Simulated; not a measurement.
**Calculated with an electronic-structure code: Ba$_{2}$NaReO$_{6}$, settings compared**

Run with:

```bash
dft run input.yaml --threads 1 --pin off --max-ram 2560MiB --backend cpu --events-out ev --progress --plain --runs-dir out
```

Input:

```yaml
crystal:
  lattice:
    - [0.0, 4.167573, 4.167573]
    - [4.167573, 0.0, 4.167573]
    - [4.167573, 4.167573, 0.0]
  atoms:
    - { symbol: Na, position: [0.5, 0.5, 0.5] }
    - { symbol: Ba, position: [0.25, 0.25, 0.25] }
    - { symbol: Ba, position: [0.75, 0.75, 0.75] }
    - { symbol: Re, position: [0.0, 0.0, 0.0] }
    - { symbol: O, position: [0.776, 0.224, 0.224] }
    - { symbol: O, position: [0.224, 0.776, 0.224] }
    - { symbol: O, position: [0.224, 0.776, 0.776] }
    - { symbol: O, position: [0.776, 0.224, 0.776] }
    - { symbol: O, position: [0.224, 0.224, 0.776] }
    - { symbol: O, position: [0.776, 0.776, 0.224] }
  symmetry: { tolerance: 0.0003 }
kpoints:
  mp_grid: { grid: [4, 4, 4], shift: [0, 0, 0] }
magnetization:
  spin_polarized: false
scf:
  occupations: { method: fermi_dirac, width: 0.0123 }
hamiltonian:
  pseudopotentials: { kind: paw }
  xc: r2scan
basis:
  ecutwfc: 500
output:
  forces: true
  stress: true
  eigenvalues: true
  write_density: true
  write_potential: true
  elf: true
  volumetric_format: npy
```

Origin of the cell: a database entry, scaled a little.

Output of this run (shortened):

```
SCF iter   1: F=—  HF=-27719.489925 eV  Δρ=9.96e-3  dr2=1.88e-1  dr2_τ=5.94e-1
SCF iter   2: F=—  HF=-27719.704630 eV  Δρ=5.39e-3  dr2=2.86e-2  dr2_τ=1.93e-2  defer=32
SCF iter   3: F=—  HF=-27719.700669 eV  Δρ=2.52e-3  dr2=7.44e-3  dr2_τ=7.80e-4  defer=32
SCF iter   4: F=—  HF=-27719.699266 eV  Δρ=9.88e-4  dr2=9.66e-4  dr2_τ=9.79e-5  defer=32
SCF iter   5: F=—  HF=-27719.699011 eV  Δρ=1.82e-4  dr2=5.12e-5  dr2_τ=3.41e-6  defer=32
SCF iter   6: F=—  HF=-27719.699152 eV  Δρ=3.46e-5  dr2=2.99e-6  dr2_τ=1.18e-7  defer=32
SCF iter   7: F=-27719.699152 eV  HF=-27719.699152 eV  Δρ=5.14e-6  dr2=4.97e-8  dr2_τ=3.72e-9
SCF 1 converged in 7 iterations: F = -27719.699152 eV  dr2 = 4.97e-8
SCF converged after 7 iterations
Free energy (F): -27719.699152 eV
Harris-Foulkes:  -27719.699152 eV  (|F-HF|=9.41e-9)
Internal energy: -27719.699152 eV  (E = F + TS)
E sigma→0 (E₀):  -27719.699152 eV
Fermi energy:    9.398374 eV
--- Per-component energies (eV) ---
  E_band       = -532.246327
  E_kinetic    = 2059.251437
  E_local      = -5583.032062  (includes V_loc(G=0)·N_el)
  E_nonlocal   = 554.350648
  E_hartree    = 2085.968196
  E_xc         = -1183.091172
  E_vxc        = -1331.298636  (∫ρ·V_xc dr)
  E_paw        = -20415.715718  (= ΣΔE_a)
  E_vpaw       = -481.745855  (= ΣTr[D̂ρ^β])
  E_aug_tail   = 0.005618  (compensation charges beyond the density's cutoff)
  E_vtau       = 78.290851  (kinetic-family band-sum trace: ∫τ·v_τ [+ j·A + Jᵃ·Aᵃ] dr)
  E_ewald      = -5236.888147
  E_core_change = -0.547952  (= ΣΔE_core)
  E_smearing   = -0.000000  (= −TS)
  Σ components = -27719.699152   (vs F -27719.699152, Δ=0.00e0)
--- Forces (eV/Å), atoms counted from 1 ---
  atom   1  Na     0.000000    -0.000000    -0.000000
  atom   2  Ba     0.000000    -0.000000    -0.000000
[… 3 lines left out …]
  atom   6  O      0.000000     0.438206    -0.000000
  atom   7  O     -0.438206     0.000000    -0.000000
  atom   8  O     -0.000000    -0.438206    -0.000000
  atom   9  O      0.000000     0.000000     0.438206
  atom  10  O      0.000000     0.000000    -0.438206
  max |Σ_I F_I| component: 1.67e-16 eV/Å
--- Stress (GPa, compression-positive) ---
        0.101582      -0.000000      -0.000000
       -0.000000       0.101582      -0.000000
       -0.000000       0.000000       0.101582
  P = ⅓ Tr σ = 0.1016 GPa (1.016 kbar)
```

The same input was run again with these changes:

1. `kpoints.mp_grid.shift` [0, 0, 0] → [0.5, 0.5, 0.5]
2. `scf.occupations.method` fermi_dirac → tetrahedron_uncorrected; `scf.occupations.width` 0.0123 → default; `hamiltonian.hubbard` default → { sites: [{ species: Re, l: d, u_eff: 4.0 }], double_counting: amf }
3. `scf.n_extra_bands` default → 8
4. `hamiltonian.xc` r2scan → lda+u; `scf.max_iter` default → 60

```json
{"run": "base", "end": "converged", "SCF iterations": "7", "P (GPa)": "0.10", "max force component (eV/Å)": "0.438", "moment (μB)": "–", "ΔE(σ→0) (meV/atom)": "0"}
{"run": "1", "end": "converged", "SCF iterations": "7", "P (GPa)": "0.10", "max force component (eV/Å)": "0.439", "moment (μB)": "–", "ΔE(σ→0) (meV/atom)": "-0.03"}
{"run": "2", "end": "converged", "SCF iterations": "9", "P (GPa)": "0.10", "max force component (eV/Å)": "0.438", "moment (μB)": "–", "ΔE(σ→0) (meV/atom)": "–"}
{"run": "3", "end": "converged", "SCF iterations": "7", "P (GPa)": "0.10", "max force component (eV/Å)": "0.438", "moment (μB)": "–", "ΔE(σ→0) (meV/atom)": "0.00"}
{"run": "4", "end": "input refused", "SCF iterations": "0", "P (GPa)": "–", "max force component (eV/Å)": "–", "moment (μB)": "–", "ΔE(σ→0) (meV/atom)": "–"}
```

Energies are compared only where functional, datasets, charge and starting cell are the same.

Caveats of the base run: no spin-orbit coupling, though heavy elements are present.

Run 1: the k mesh keeps only part of the crystal's symmetry.

Time of the base run: 14 s of wall time on 1 CPU thread(s) of a shared host, from the program's own first density.
